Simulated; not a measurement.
Input and command of a calculation (plane waves; scalar-relativistic PAW potentials unless the input names others):

```yaml
crystal:
  lattice:
    - [0.0, 1.9698244163, 1.9698244163]
    - [1.9698244163, 0.0, 1.9698244163]
    - [1.9698244163, 1.9698244163, 0.0]
  atoms:
    - { symbol: Xx, position: [0.0, 0.0, 0.0] }
basis:
  ecutwfc: 500
kpoints:
  mp_grid: { grid: [16, 16, 16] }
hamiltonian:
  xc: r2scan
scf:
  occupations: { method: gaussian, width: 0.1 }
  max_iter: 50
output:
  forces: true
  eigenvalues: true
  stress: true
```

```bash
dft run input.yaml --threads 2 --pin off --max-ram 5120MiB --backend cpu --events-out ev --progress --plain --runs-dir out
```

What will the program do with this input?

The program refuses it, because of an unknown element (crystal.atoms[0].symbol: "Pt" → "Xx"). With the sound run's settings it is accepted.

Abridged log:
```
Error: YAML parse error: error: line 7 column 17: `Xx` is not an element symbol (H … Og, case-exact)
 --> <input>:7:17
  |
5 |     - [1.9698244163, 1.9698244163, 0.0]
6 |   atoms:
7 |     - { symbol: Xx, position: [0.0, 0.0, 0.0] }
  |                 ^ `Xx` is not an element symbol (H … Og, case-exact)
8 | basis:
9 |   ecutwfc: 500
  |
```